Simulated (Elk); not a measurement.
# Calculation log, Si2Ni (Fm-3m) (optical spectra)

Method: LDA, all-electron APW+lo in Elk 11.2.3 with local patches, scalar-relativistic.

The folder already holds the converged ground state and the states on this k mesh.

The species files are Elk's own with the sphere radii set to Si 1.94, Ni 2.12 bohr, and with local orbitals added for empty shells (Si d).

Command line:

```sh
OMP_NUM_THREADS=2 elk
```

Input file:

```
tasks
  121

xctype
  3

rgkmax
  7.5

gmaxvr
  14.0

lmaxapw
  9

lmaxo
  7

lmaxi
  2

nrmtscf
  1.5

lradstp
  4

nempty
  9

epspot
  1e-06

epsengy
  0.0001

maxscl
  150

swidth
  0.005

lorbcnd
  .true.

nxlo
  3

intraband
  .true.

sppath
  './'

avec
  0.00000000000 5.10792971486 5.10792971486
  5.10792971486 0.00000000000 5.10792971486
  5.10792971486 5.10792971486 0.00000000000

atoms
  2
  'Si.in'
  2
  0.250000000000 0.250000000000 0.250000000000   0.000 0.000 0.000
  0.750000000000 0.750000000000 0.750000000000   0.000 0.000 0.000
  'Ni.in'
  1
  0.000000000000 0.000000000000 0.000000000000   0.000 0.000 0.000

ngridk
  12 12 12

wplot
  100 100 0
  0.007350 0.742336

optcomp
  1 1
  2 2
  3 3
```

Output (shortened where marked):

```
| Elk code version 11.2.3 started |

| Current task : 121 |

Info(dielectric):
 dielectric tensor written to EPSILON_ij.OUT
 optical conductivity written to SIGMA_ij.OUT
 plasma frequency written to PLASMA_ij.OUT
 for components
  i = 1, j = 1
  i = 2, j = 2
  i = 3, j = 3

| Elk code stopped |
```

The tasks finished; they iterate nothing.

Optical constants:

Independent-particle optical response of a crystal from Kohn-Sham bands on the k mesh, Lorentzian lines, Drude term, no local fields or excitons; Cartesian axes as in the input; normal incidence from vacuum, light polarised along x.

```
Line width             : 0.1361 eV
Further gaussian width : 0.3 eV
```

```csv
photon energy (eV),refractive index,extinction,reflectivity,loss function,absorption (×10⁵ cm⁻¹)
1.2,2.621,4.483,0.6843,0.0323,5.453
2.4,3.743,2.936,0.5189,0.0429,7.143
3.6,2.483,2.926,0.52,0.067,10.68
4.8,2.48,2.662,0.4832,0.0754,12.95
6,1.905,2.842,0.5386,0.079,17.28
7.2,1.122,2.532,0.5887,0.0966,18.47
8.4,0.893,2.224,0.5813,0.1204,18.94
9.6,0.654,1.897,0.5872,0.1529,18.46
10.8,0.523,1.632,0.5805,0.1977,17.87
12,0.438,1.426,0.5726,0.2525,17.34
13.2,0.366,1.267,0.5782,0.3068,16.95
14.4,0.315,1.015,0.5434,0.5017,14.81
15.6,0.307,0.869,0.5011,0.7401,13.74
16.8,0.32,0.726,0.4361,1.173,12.36
18,0.306,0.6,0.4072,1.787,10.94
19.2,0.348,0.456,0.3124,2.927,8.88
```

### Dielectric function

| Quantity | Value |
| --- | --- |
| Line width | 0.1361 eV |
| Further gaussian width | 0.3 eV |

```tsv
photon energy (eV)	dielectric real xx	dielectric imag xx
0.8	-42.31	47.95
1.6	-0.145	16.96
2.4	5.385	21.98
3.2	-2.411	18.52
4	-1.292	12.76
4.8	-0.936	13.2
5.6	-3.562	11.62
6.4	-5.636	9.295
7.2	-5.149	5.681
8	-4.25	4.603
8.8	-3.859	3.325
9.6	-3.173	2.481
10.4	-2.672	1.938
11.2	-2.159	1.568
12	-1.84	1.249
12.8	-1.546	1.084
13.6	-1.307	0.751
14.4	-0.93	0.639
15.2	-0.759	0.588
16	-0.568	0.513
16.8	-0.425	0.464
17.6	-0.336	0.411
18.4	-0.2	0.35
19.2	-0.087	0.318
20	-0.011	0.313
```

### Optical peaks

A zero of eps1 gives a sharp plasmon only where eps2 is small.

```json
{
 "Window top": "20 eV",
 "Line width": "0.1361 eV",
 "Further gaussian width": "0.3 eV",
 "ε₁ rises through zero at x": "1.61 eV",
 "ε₂ there x": "16.97",
 "Plasma energy (x, y, z)": "5.454, 5.45, 5.467 eV",
 "Reflectivity at 1 eV, x-polarised": "0.7606",
 "Reflectivity at 2 eV, x-polarised": "0.4866",
 "Reflectivity at 3 eV, x-polarised": "0.5514"
}
```

Caveats: this read-out of Elk was held against a second program or published values on a few crystals only; spectra summed at the mesh points alone.

Cost: 3.7 s on 2 threads of Arm Neoverse V1 (shared host), peak memory 0.04 GiB.
